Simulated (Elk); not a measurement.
NaF (Villiaumite):

```
CELL_PARAMETERS angstrom
0.00000 2.32000 2.32000
2.32000 0.00000 2.32000
2.32000 2.32000 0.00000
ATOMIC_POSITIONS crystal
Na 0.00000 0.00000 0.00000
F 0.50000 0.50000 0.50000
```

Base run:

- Program: Elk 11.2.3 (patched build)
- Functional: LDA
- Potentials or basis: APW+lo
- rgkmax: 8
- k mesh: 10 × 10 × 10
- Occupations: fermi-dirac, width 0.05 eV
- Spin: no spin polarisation

Its results: band gap on the k mesh 5.94 eV, direct.

Problem. The run is repeated on the same cell with these changes: functional from LDA to TB-mBJ. What comes out?

Solution. Band gap on the k mesh 11.30 eV, direct.

Caveats: this is a model potential without an energy functional, so only levels have meaning (some runs).

Run times: of two timed runs behind this (inputs of 2 atoms), the shorter took 11 s of wall time and the longer 32 s, on 2 to 4 threads of Arm Neoverse V1. The hosts were shared with other jobs, which can slow a run.
